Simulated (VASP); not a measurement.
Runs of VASP 6.6.1 on EuO. The structure is cubic, space group Fm-3m (No. 225). The conventional cell has a = 5.144 Å, b = 5.144 Å, c = 5.144 Å, α = 90.00°, β = 90.00°, γ = 90.00°. Eu (site symmetry m-3m) is surrounded by 6 O at 2.57 Å. O (site symmetry m-3m) is surrounded by 6 Eu at 2.57 Å. 

| task | cell | cutoff (eV) | k mesh for the DOS | occupations for the DOS | gap on the mesh (eV) | pressure (GPa) | moment (μB) |
| --- | --- | --- | --- | --- | --- | --- | --- |
| single point | Fm-3m, 17.01 Å³/atom | 600 | - | - | none | -4.4 | 6.97 |
| relaxation of cell and atoms | relaxed | 600 | - | - | none | 0.0 | 6.96 |
| band structure | Fm-3m, 16.17 Å³/atom | 520 | - | - | - | (a) | 6.96 |
| density of states | Fm-3m, 16.17 Å³/atom | 520 | 18 × 18 × 18 | tetrahedron | - | - | 6.96 |

Alike in all rows: level PBE; potentials or basis VASP PAW PBE potentials, release 64 (Eu, O); spin collinear, ferromagnetic start; k mesh 12 × 12 × 12; smearing methfessel-paxton 0.1 eV.

Question: Estimate the missing entries.

Answer: (a) 0.1.

Caveats: spin-orbit coupling is left out, which moves the levels of the heavy elements; a cell with one magnetic atom can't hold antiferromagnetic order, which such compounds often take; without U or exact exchange the f levels are misplaced, which can close gaps and shift moments and volumes; the relaxation stopped at its first step, so nothing moved (some runs); tetrahedron occupations give inexact forces and stress in metals (some runs).

A k mesh can miss the band edges, and the runs leave out spin-orbit coupling on Eu.

A gap of «none» marks a metal or a gap under the smearing width.

Time and hardware: 4 timed runs behind this (inputs of 2 atoms) took 2.3 to 3.8 min of wall time each, on one MPI rank of Intel Xeon 6975P-C (Granite Rapids). Of these: PBE single point, 2.3 min; PBE cell relaxation, 2.7 min; PBE band structure, 3.2 min. Launch command: `mpirun -np 1 vasp_std > vasp.out`. Each time covers all that its run computed. The hosts were shared with other jobs.
